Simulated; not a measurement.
## TaS2: the effect of functional

The system is TaS2.

```
CELL_PARAMETERS angstrom
3.37219 0.00000 0.00000
-1.68609 2.92040 0.00000
0.00000 0.00000 5.89881
ATOMIC_POSITIONS crystal
Ta 0.00000 0.00000 0.00000
S 0.66667 0.33333 0.75000
S 0.33333 0.66667 0.25000
```

The cell isn't the ideal one: volume scaled by 1.02.

Alike in all runs:

* Program: an electronic-structure code
* Task: single point
* Potentials or basis: all-electron LAPW, scalar-relativistic
* Basis error allowed: 0.002 eV/atom
* k mesh: 9 × 9 × 5
* Occupations: fermi-dirac, width 0.05 eV
* Spin: no spin polarisation

Question: One run gave: pressure 4.7 GPa; largest force 0.66 eV/Å. Which functional did it use?
A. r2SCAN
B. PBEsol
C. LDA

Answer: A.

```csv
functional,cutoff,pressure (GPa),largest force (eV/Å)
LDA,255 eV (chosen from the basis error),-1.3,0.45
PBEsol,254 eV (chosen from the basis error),1.6,0.66
r2SCAN,254 eV (chosen from the basis error),4.7,0.66
```

Caveats: this functional lacks dispersion, which binds the layers, so the pressure and a relaxed spacing across them are unreliable (some runs).

Wall times with 3 atoms in the input: PBEsol single point, 4 s; LDA single point, 4 s; r2SCAN single point, 5 s. They ran on 2 threads of AMD EPYC 9R45 (Zen 5). The times give a sense of scale, and aren't a controlled comparison. The hosts were shared with other jobs. The program was a development build.
